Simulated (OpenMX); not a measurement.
ZrO2: single point with PBE

The system is ZrO2.

```
Zr O
1.0
     5.42060    0.00000    0.00000
    -1.93807    5.06841    0.00000
    -1.70992   -2.48582    4.88659
Zr O
3 6
Direct
  0.50000 0.00394 0.00544
  0.67715 0.80736 0.49267
  0.32367 0.18356 0.50284
  0.33231 0.83079 0.22911
  0.86973 0.03346 0.29094
  0.46390 0.62499 0.71707
  0.14466 0.97635 0.72283
  0.53996 0.37557 0.29180
  0.66870 0.16763 0.76210
```

The cell comes from a database or a generator and needn't be the stable form of this composition.

The cell isn't the ideal one: atoms moved at random, drawn with an rms of 0.05 Å.

| Property | Result |
| --- | --- |
| Program | OpenMX 3.8.5 |
| Task | single point |
| Functional | PBE |
| Potentials or basis | OpenMX 2013 PBE set, Zr7.0-s3p2d2, O6.0-s2p2d1, grid cutoff 400 Ry |
| k mesh | 7 × 7 × 7 |
| Occupations | fermi-dirac, width 0.05 eV |
| Spin | no spin polarisation |
| Mixing scheme | rmm-diisk |
| SCF threshold | 1e-08 Ha |
| Solver | band |
| Max SCF cycles | 100 |

```yaml
Pressure: 6.6 GPa
Largest_force: 1.841 eV/Å
Band_gap_on_the_k_mesh: 3.72 eV, indirect (least direct gap 4.01 eV)
Mulliken_charges: Zr +1.06, +1.03, +1.02; O -0.52 e
```

Forces in eV/Å, atoms in the order of the input:
```
Zr   0.871  0.048 -0.717
Zr   0.271  1.059  1.082
Zr  -0.722 -0.107  0.304
O   -0.764 -1.194 -0.316
O    0.913 -0.002  0.214
O    0.251 -0.123 -0.201
O   -1.643 -0.233 -0.797
O    0.005  0.130 -0.143
O    0.815  0.444  0.577
```

Levels at points of the mesh, in eV from the valence-band top:
| k point | band 32 | band 33 | band 34 | band 35 | band 36 | band 37 | band 38 | band 39 | band 40 | band 41 |
| --- | --- | --- | --- | --- | --- | --- | --- | --- | --- | --- |
| (0.00, 0.00, 0.00) | -1.01 | -0.59 | -0.43 | -0.11 | 0.00 | 4.11 | 4.58 | 4.83 | 4.88 | 5.10 |

It took 5.1 min on 1 thread of Arm Neoverse V2 (shared host), peak memory 1.2 GiB.

Caveat: Mulliken charges move with the basis; an odd mesh through Γ misses points on the zone boundary, where band edges often lie; the basis of atomic orbitals isn't converged, which shifts pressures, moduli and gaps.
